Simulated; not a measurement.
# Ti2Sn under changes of volume

One of the cells (17.812 Å³/atom); the others are scaled copies at fixed shape and fractional positions:

```
Sn Ti
1.0
     4.65300    0.00000    0.00000
    -2.32650    4.02962    0.00000
     0.00000    0.00000    5.70000
Sn Ti
2 4
Cartesian
  2.3265 1.3432 4.2750
  0.0000 2.6864 1.4250
  0.0000 0.0000 2.8500
  0.0000 0.0000 0.0000
  2.3265 1.3432 1.4250
  0.0000 2.6864 4.2750
```

* Program: an electronic-structure code
* Functional: PBEsol
* Potentials or basis: built-in PAW
* Cutoff: 420 eV (not typed: the program's choice for these potentials)
* k mesh: 7 × 7 × 5
* Occupations: fermi-dirac, width 0.05 eV
* Spin: no spin polarisation

```csv
volume (Å³/atom),energy over the lowest point (meV/atom),pressure (GPa)
16.744,?,?
17.100,9.31,5.0
17.456,1.63,2.1
17.812,0.00,-0.5
18.169,3.84,-2.8
18.525,12.59,-4.9
18.881,25.77,-6.8
```

Problem. What does the run at 16.744 Å³/atom give?

Solution. Energy over the lowest point 23.75 meV/atom; pressure 8.2 GPa.

Worked out: A Birch-Murnaghan fit of order 3 (a polynomial in V^(-2/3)) to the other rows has its minimum at 17.73 Å³/atom with B0 = V·E''(V) = 125 GPa and B' = 4.2 at fixed shape and positions, which overstates the stiffness. It gives 23.71 meV/atom at 16.744 Å³/atom, against the run's 23.75, and -dE/dV = 8.1 GPa, against 8.2.

Energies are extrapolated to zero smearing.

Caveats: the PAW data sets come from PBE, with cores solved anew for the run's functional, which leaves a small shift of forces and pressure.

Timing: 7 timed runs behind this (PBEsol single point; inputs of 6 atoms) took 4 to 5.3 s of wall time each (median 5 s), on one thread of Intel Xeon at 2.3 GHz. Launch command: `dft run input.yaml --threads 1 --pin off --max-ram 3584MiB --backend cpu --events-out ev --progress --plain --runs-dir out`. The hosts were shared, and the program was a development build.
